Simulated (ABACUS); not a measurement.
SiRu:

```
Ru Si
1.0
     2.91612    0.00000    0.00000
     0.00000    2.91612    0.00000
     0.00000    0.00000    2.91612
Ru Si
1 1
Direct
  0.00000 0.00000 0.00000
  0.50000 0.50000 0.50000
```

The cell comes from a database or a generator and needn't be the stable form of this composition.

Base run:

| Quantity | Value |
| --- | --- |
| Program | ABACUS 3.10.1 |
| Functional | LDA |
| Potentials or basis | SG15 ONCV 1.2 PBE |
| Cutoff | 1143 eV |
| Density cutoff | 4572 eV |
| Basis | plane waves |
| k mesh | 6 × 6 × 6 |
| Occupations | fermi-dirac, width 0.05 eV |
| Spin | no spin polarisation |

Its results: band gap on the k mesh none (metal or under the smearing width); pressure -2.4 GPa.

Question: After a change of settings the same cell gave: band gap on the k mesh none (metal or under the smearing width); pressure 3.3 GPa. Which change was it?
A. functional from LDA to TPSS
B. functional from LDA to PBEsol
C. functional from LDA to r2SCAN; cutoff from 1143 eV to 1320 eV; density cutoff from 4572 eV to 5279 eV
D. functional from LDA to r2SCAN

Answer: A.

Caveats: the potentials were made for another functional, which shifts forces and pressure.

Runs at the PBE level aren't shown here.

Wall-clock times with 2 atoms in the input: LDA band structure, 3.5 s; PBEsol band structure, 3.6 s; TPSS band structure, 14 s; r2SCAN band structure (2 runs), 12 to 39 s each. They ran on 4 MPI ranks of Intel Xeon Platinum 8259CL (Skylake/Cascade Lake) or Intel Xeon Platinum 8375C (Ice Lake). This isn't a like-for-like benchmark. The hosts were shared, so the times are rough.
